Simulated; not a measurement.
All numbers below come from an electronic-structure code, DFT PBE, scalar-relativistic, plane waves, PAW. All cells share a 420 eV cutoff and Γ-centred k meshes spaced at most about 0.3 Å⁻¹ (about 0.25 or finer for metals, 2π included). Spin is collinear.

Temperature and zero-point effects are left out.

Two relaxed structures of Fe3B:

1. (parallel moments up to 2.0 μB, with smaller opposite ones on B)

Space group Pnma (No. 62). a = 5.403 Å, b = 6.647 Å, c = 4.370 Å, α = 90.00°, β = 90.00°, γ = 90.00°
```csv
atom,site,symmetry,x,y,z
B,4c,.m.,0.3819,0.7500,0.5745
Fe,4c,.m.,0.9812,0.2500,0.6165
Fe,8d,1,0.6748,0.5554,0.6493
```

2. (parallel moments up to 1.8 μB, with smaller opposite ones on B)

Space group Pm-3n (No. 223). a = 4.273 Å, b = 4.273 Å, c = 4.273 Å, α = 90.00°, β = 90.00°, γ = 90.00°
| atom | site | symmetry | x | y | z |
| --- | --- | --- | --- | --- | --- |
| Fe | 6c | -4m.2 | 0.0000 | 0.5000 | 0.2500 |
| B | 2a | m-3. | 0.0000 | 0.0000 | 0.0000 |

**Question.** Which is lower in energy, and by how much?

**Answer.** Cell 1 is lower, by 0.36 eV/atom. Cell 1 has space group Pnma (No. 62), 9.8 Å³/atom and no gap on its mesh; cell 2 has the A15 type, space group Pm-3n (No. 223), 9.8 Å³/atom and no gap. Counting Fe atoms around B (those within 1.25 times the shortest such distance or 1.15 times the sum of covalent radii, 1.27 where that leaves under three; a plus sign parts nearer from farther groups), cell 1 has B 8+1 and cell 2 has B 12. In cell 1, B has 6 Fe at 2.07–2.13 Å, 2 Fe at 2.27 Å and 1 Fe at 2.48 Å; around Fe on a site of symmetry m lie 2 B at 2.13 Å, 1 B at 2.48 Å, 8 Fe at 2.50–2.62 Å and 4 Fe at 2.79–2.94 Å; around Fe on a site of symmetry 1 lie 2 B at 2.07–2.09 Å, 1 B at 2.27 Å, 8 Fe at 2.41–2.62 Å and 3 Fe at 2.79–2.84 Å. In cell 2, around Fe lie 2 Fe at 2.14 Å, 4 B at 2.39 Å and 8 Fe at 2.62 Å; around B lie 12 Fe at 2.39 Å. Origin: cell 1, reached from a Materials Project cell; cell 2, invented.

Another magnetic order may lie lower. Cells relaxed within their symmetry can be saddle points.
